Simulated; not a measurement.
Crystal: WSeS, a slab with vacuum.

```
W Se S
1.0
     3.24783    0.00000    0.00000
    -1.62392    2.81270    0.00000
     0.00000    0.00000   22.77338
W Se S
2 2 2
Direct
  0.33333 0.66667 0.45132
  0.00000 0.00000 0.15055
  0.00000 0.00000 0.37720
  0.00000 0.00000 0.52538
  0.33333 0.66667 0.21810
  0.33333 0.66667 0.08305
```

Base run:

- Program: an electronic-structure code
- Functional: PBEsol
- Potentials or basis: built-in PAW
- Cutoff: 420 eV
- Density cutoff: 1680 eV
- k mesh: 9 × 9 × 2
- Occupations: fermi-dirac, width 0.05 eV
- Spin: no spin polarisation
- Hubbard terms: W d U = 3 eV

Its results: band gap on the k mesh 0.62 eV, direct; largest force 0.102 eV/Å.

Task: After a change of settings the same cell gave: band gap on the k mesh 0.05 eV, direct; largest force 0.143 eV/Å. Which change was it?
A. functional from PBEsol to r2SCAN; cutoff from 420 eV to 500 eV; density cutoff from 1680 eV to 2000 eV; hubbard terms from W d U = 3 eV to none; hubbard projectors from ortho-atomic (the default) to none
B. hubbard terms from W d U = 3 eV to W d U = 8 eV
C. spin from no spin polarisation to spin-orbit coupling, no magnetisation; hubbard terms from W d U = 3 eV to none; hubbard projectors from ortho-atomic (the default) to none; potential files from those of the base run to others of the same set
D. functional from PBEsol to LDA; hubbard terms from W d U = 3 eV to none; hubbard projectors from ortho-atomic (the default) to none

Result: B.

Caveats: spin-orbit coupling is left out, which moves the levels of the heavy elements; the PAW data sets come from PBE, with cores solved anew for the run's functional, which leaves a small shift of forces and pressure.

Not every run made on this cell is shown here.

Wall time of the runs with 6 atoms in the input: PBEsol+U band structure (7 runs), 22 to 40 s each; PBEsol band structure, 34 s; LDA band structure, 72 s; r2SCAN band structure, 79 s; PBEsol band structure with spin-orbit coupling, 5.1 min. They ran on 2 threads of various AMD EPYC and Intel Xeon processors. Launch command: `dft run input.yaml --threads 2 --pin off --max-ram 5632MiB --backend cpu --events-out ev --progress --plain --runs-dir out`. Each time covers all that its run computed. The hosts were shared, and the program was a development build.
